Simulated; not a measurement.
Relaxed bulk K:

```yaml
crystal:
  lattice:
    - [2.35972, 1.36239, 11.48123]
    - [-2.35972, 1.36239, 11.48123]
    - [0.00000, -2.72477, 11.48123]
  atoms:
    - { symbol: K, position: [0.00000, 0.00000, 0.00000] }
    - { symbol: K, position: [0.77779, 0.77779, 0.77779] }
    - { symbol: K, position: [0.22221, 0.22221, 0.22221] }
```

Miller indices refer to the conventional cell of R-3m (No. 166), a = 4.719 Å, b = 4.719 Å, c = 34.444 Å, α = 90.00°, β = 90.00°, γ = 120.00°.

The (001) slab of 5 planes, 15.3 Å thick with 15 Å of vacuum as cut; outer planes K (top) and K (bottom).

The calculation used DFT PBE, scalar-relativistic, plane waves, PAW. Cutoff 420 eV; k points 9×9×1 on the computed 5-atom cell (Γ-centred); Gaussian smearing, width 0.10 eV; no spin polarisation. A dipole correction removes the field between periodic images along c.

The surface energy is small: either the cut is weakly bound (this functional has no dispersion correction), or the bulk reference is not the lowest structure.

With the atoms at the bulk's places:

```json
{"Surface energy (mean of both faces)": "0.11 J/m²", "Work function": "2.41 eV"}
```

Q: What changes when all atoms relax within this surface cell and its symmetry?

A: The energy changes by under 0.001 J/m² a face. No atom moved: the forces on the slab as cut lay under the relaxation's threshold already, so smaller changes of the spacings aren't resolved.

```
Surface energy (mean of both faces) : 0.11 J/m²
Work function                       : 2.41 eV
```

```
plane (bottom to top) atoms spacing to next, bulk (Å) relaxed (Å) change (%)
                    1      K                      3.827        3.827         0.0
                    2      K                      3.827        3.827         0.0
                    3      K                      3.826        3.826         0.0
                    4      K                      3.827        3.827         0.0
                    5      K
```

In some of the runs charge leaks into the vacuum, so their work functions can be off.

The reference crystal is a form of K, which isn't its usual structure.

Wall time of the runs, where recorded: PBE single point (2 runs, 3 to 5 atoms), 8.8 to 19 s each; PBE relaxation (5 atoms), 35 s; PBE cell relaxation (3 atoms), 2.2 min. They ran on one thread (processor not recorded). The times give a sense of scale, and aren't a controlled comparison. The program was a development build.
